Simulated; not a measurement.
**One structure, 3 elements: TiB3, ZrB3, HfB3**

Plane-wave DFT with scalar-relativistic PAW potentials, cutoff 420 eV, Γ-centred meshes chosen by cell and gap, Gaussian smearing with energies taken to zero width. Every cell was relaxed (cell and atoms) in a run of its own, within the symmetry of its start. Functional: PBE.

All members share space group I4/mmm and the same sites; only the element on one set of sites changes (Ti, Zr, Hf). Members needn't be the stable form of their composition. Energies over the elements, where given, are against the elements' standard states in the same functional (H₂, N₂, O₂ and halogens uncorrected, Hg as a solid). The first member:

Space group I4/mmm (No. 139). a = 3.040 Å, b = 3.040 Å, c = 7.246 Å, α = 90.00°, β = 90.00°, γ = 90.00°
| atom | site | symmetry | x | y | z |
| --- | --- | --- | --- | --- | --- |
| Ti | 2a | 4/mmm | 0.0000 | 0.0000 | 0.0000 |
| B | 2b | 4/mmm | 0.5000 | 0.5000 | 0.0000 |
| B | 4d | -4m2 | 0.0000 | 0.5000 | 0.2500 |

| compound | V (Å³/atom) | a (Å) | c (Å) | energy over elements (eV/atom) |
| --- | --- | --- | --- | --- |
| TiB3 | 8.37 | 3.040 | 7.246 | 0.248 |
| HfB3 | 10.03 | 3.229 | 7.696 | 0.517 |

Task: Predict the member with Zr.

Result: V (Å³/atom) 10.40, a (Å) 3.273, c (Å) 7.767, energy over elements (eV/atom) 0.574. Interpolating linearly in period between Ti and Hf would give 9.20 Å³/atom (11.6 % too small), with 0.383 eV/atom over the elements. Over the whole series the volume has no steady trend down the group (least for Ti); all are metallic on the mesh; none is bound against its elements in this structure, and Ti comes closest. Hf is no larger than Zr here (10.03 against 10.40 Å³/atom), as one expects from the lanthanide contraction and relativistic shrinking of 6s.

Spin-orbit coupling is left out, which matters for the bands of heavy elements.

Time and hardware: 7 timed runs behind this (inputs of 2 to 12 atoms) needed 0.82 s to 3.6 min of wall time each (median 16 s), on 1 to 8 threads of Intel Xeon 6975P-C (Granite Rapids) or Intel Xeon Platinum 8375C (Ice Lake), where recorded. Launch command of the longest: `dft run input.yaml --threads 1 --pin off --max-ram 2560MiB --backend cpu --events-out ev --progress --plain --runs-dir out`. Some hosts were shared with other jobs. The program was a development build.
